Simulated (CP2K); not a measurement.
The system is CuCl.

```xyz
4
Lattice="3.9100 0.0000 0.0000 -1.9550 3.3862 0.0000 0.0000 0.0000 6.4200" Properties=species:S:1:pos:R:3 pbc="T T T"
Cu    1.9550    1.1287    3.2100
Cu    0.0000    2.2574    0.0000
Cl    1.9550    1.1287    5.6817
Cl    0.0000    2.2574    2.4717
```

Base run:

- Program: CP2K 2026.2
- Functional: LDA
- Potentials or basis: GTH_POTENTIALS Cu GTH-PADE-q11, Cl GTH-PADE-q7; DZVP-MOLOPT-SR-GTH basis
- Density cutoff: 6123 eV
- k mesh: 6 × 6 × 3
- Occupations: fermi-dirac, width 0.05 eV
- Spin: no spin polarisation
- Hubbard terms: Cu d U = 8.0 eV

Its results: band gap on the k mesh 3.16 eV, direct; largest force 0.026 eV/Å.

Task: The run is repeated on the same cell with these changes: hubbard terms from Cu d U = 8.0 eV to none. What comes out?

Result: Band gap on the k mesh 0.20 eV, direct; largest force 0.027 eV/Å.

The U term pushes filled and empty states of the shell apart.

Caveats: the basis of atomic orbitals isn't converged, which shifts pressures, moduli and gaps; the U term came out negative, which shows unphysical Mulliken occupations (some runs); this program's U acts on Mulliken populations of all basis functions of the shell, so it isn't the U of plane-wave codes (some runs); energies scatter by some meV and the pressure isn't listed (some runs).

Wall-clock times with 4 atoms in the input: LDA single point, 58 s; LDA+U single point, 58 s. They ran on one thread of AMD EPYC 7R43 (Zen 3). Launch command: `OMP_NUM_THREADS=1 cp2k.psmp -i cucl_scf.inp -o cucl_scf.out`. Each time covers all that its run computed. The hosts were shared with other jobs, which can slow a run.
